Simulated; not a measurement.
**How AgI answers to pressure**

```
Ag I
1.0
     4.58000    0.00000    0.00000
     0.00000    4.58000    0.00000
     0.00000    0.00000    6.00000
Ag I
2 2
Direct
  0.00000 0.00000 0.00000
  0.50000 0.50000 0.00000
  0.50000 0.00000 0.30000
  0.00000 0.50000 0.70000
```

The cell is COD entry 1509387, as deposited and not checked against the literature; nothing was relaxed.

Spin–orbit coupling is left out, though it moves levels of the heavy atoms by tenths of an eV or more.

Theory: DFT, PBEsol, all-electron LAPW, scalar-relativistic.

The runs use a Γ-centred 5×5×4 k mesh, Fermi–Dirac smearing of 0.01 eV, basis error target 1 meV/atom, no spin polarisation.

The cell is scaled evenly with fractional coordinates held. Semilocal gaps are too small, but their slopes carry over better.

```tsv
V/V(cell)	P (GPa)	gap on the k mesh (eV)
0.9400	-0.04	1.152
0.9600	-0.87	1.160
0.9800	-1.59	1.169
0.9900	-1.91	1.173
1.0000	-2.22	1.177
1.0100	-2.50	1.182
1.0200	-2.76	1.186
1.0400	-3.24	1.194
```

Question: From the rows at 0.9900 and 1.0100, what is the bulk modulus at the cell's volume?

Answer: B = −ΔP/Δln V = −[(-2.50) − (-1.91)]/0.02000 = 29.5 GPa. This is the modulus at -2.22 GPa, not at zero pressure.

Question: What are the gap's volume deformation potential and pressure coefficient?

Answer: dEg/dln V = (1.182 − 1.173)/0.02000 = 0.45 eV, and dEg/dP = −(dEg/dln V)/B = -15 meV/GPa: pressure narrows the gap.

Question: Predict the row at V/V(cell) = 1.0600. How far is a linear estimate of P off?

Answer: P = -3.65 GPa, gap 1.203 eV. The linear estimate P(cell) − B ln(V/V(cell)) = -3.94 GPa misses by 0.29 GPa, since the modulus falls on expansion.

Time and hardware: 9 timed runs behind this (inputs of 4 atoms) took 47 to 93 s of wall time each (median 50 s), on one thread of Arm Neoverse V1. Launch command: `dft run input.yaml --threads 1 --pin off --max-ram 6144MiB --backend cpu --events-out ev --progress --plain --runs-dir out`. The hosts were shared with other jobs. The program was a development build.
